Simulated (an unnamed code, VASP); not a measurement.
Two plane-wave programs on AlP

```
P Al
1.0
     0.00000   -2.73926   -2.73926
     2.73926    0.00000   -2.73926
     2.73926   -2.73926    0.00000
P Al
1 1
Cartesian
  2.7393 -2.7393 -2.7393
  4.1089 -4.1089 -4.1089
```

Alike in both runs: functional r2SCAN; k mesh 8 × 8 × 8; occupations gaussian, width 0.02 eV; no spin polarisation.

The unnamed code relaxed the structure, and its values are those at the end. VASP's run is a single point on that final structure, the one shown.

```csv
,VASP,unnamed code
version,VASP 6.6.1,unnamed code
potentials or method,"VASP PAW PBE potentials, release 64 (P, Al)","scalar-relativistic, plane waves, PAW"
plane-wave cutoff (eV),520,500
valence electrons in the cell,8,8
```

|  | VASP | unnamed code | unnamed code less VASP |
| --- | --- | --- | --- |
| gap on the k mesh at the Fermi level (eV) | 1.93 | 1.93 | -0.002 |
| least direct gap on the mesh (eV) | 3.91 | 3.91 | -0.001 |
| pressure (GPa) | -0.3 | 0.0 | +0.31 |

Caveats: the PAW data sets were made with another functional, which shifts forces and pressure a little (VASP). r2SCAN opens gaps a little over a GGA but as a rule still falls short of measured ones. A k mesh can miss the band edges.
